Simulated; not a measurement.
Starting structure, (101) slab as cut from the bulk (InP, P6_3mc (No. 186), (1 0 1) face):

```xyz
16
Lattice="4.1704 0.0000 0.0000 -2.0852 7.7385 0.0000 0.0000 0.0000 27.2444" Properties=species:S:1:pos:R:3 pbc="T T T"
In    2.0852    0.5605    7.5000
P     0.0000    1.8817    8.1640
P     0.0000    6.0319    8.6964
In    2.0852    5.8344   10.1618
In    0.0000    2.2461   10.6942
P     2.0852    3.5674   11.3582
P     2.0852    7.7176   11.8906
In    0.0000    7.5201   13.3560
In    2.0852    3.9317   13.8884
P     0.0000    5.2530   14.5524
P     2.0852    1.6647   15.0848
In    0.0000    1.4672   16.5502
In    0.0000    5.6174   17.0826
P     2.0852    6.9386   17.7466
P     0.0000    3.3503   18.2790
In    2.0852    3.1528   19.7444
```

The calculation used DFT r2SCAN, scalar-relativistic, plane waves, PAW. Plane waves to 500 eV, a k mesh through Γ of 7×4×1 on the computed 16-atom cell and Gaussian smearing (0.05 eV); no spin polarisation. The cell repeats along c with a dipole correction in the vacuum.

All atoms are free. The cell is fixed. Force threshold 0.02 eV/Å.

```
step E − E_final (eV) largest force (eV/Å)
   1             1.380                 1.785
   2             0.876                 1.100
   3             0.590                 0.616
   4             0.421                 0.190
   5             0.361                 0.120
   6             0.343                 0.145
   7             0.311                 0.196
   8             0.263                 0.245
   9             0.194                 0.257
  10             0.120                 0.336
  11             0.037                 0.388
  12             0.083                 0.504
  13             0.022                 0.308
  14             0.007                 0.223
  15             0.055                 0.547
  16             0.001                 0.050
  17             0.000                 0.008
```

Question: What is the final structure?

Answer:
```
CELL_PARAMETERS angstrom
4.17041 0.00000 0.00000
-2.08520 7.73851 0.00000
0.00000 0.00000 27.24443
ATOMIC_POSITIONS crystal
In 0.52993 0.06345 0.30166
P 0.12208 0.24692 0.29723
P 0.37403 0.74605 0.31695
In 0.87058 0.73902 0.37066
In 0.13984 0.28038 0.39010
P 0.72260 0.44559 0.41742
P 0.99388 0.98726 0.43673
In 0.48127 0.96211 0.48880
In 0.74290 0.48567 0.50900
P 0.33077 0.66138 0.52962
P 0.59900 0.19756 0.55848
In 0.08865 0.17684 0.61273
In 0.36561 0.73111 0.61856
P 0.93818 0.87631 0.65578
P 0.22145 0.44240 0.67188
In 0.79113 0.58175 0.70673
```

The reference crystal is the wurtzite form of InP, which isn't its usual structure.

Cost: 1 run of about 87 core-minutes, on Intel Xeon Processor @ 2.70GHz (shared hosts).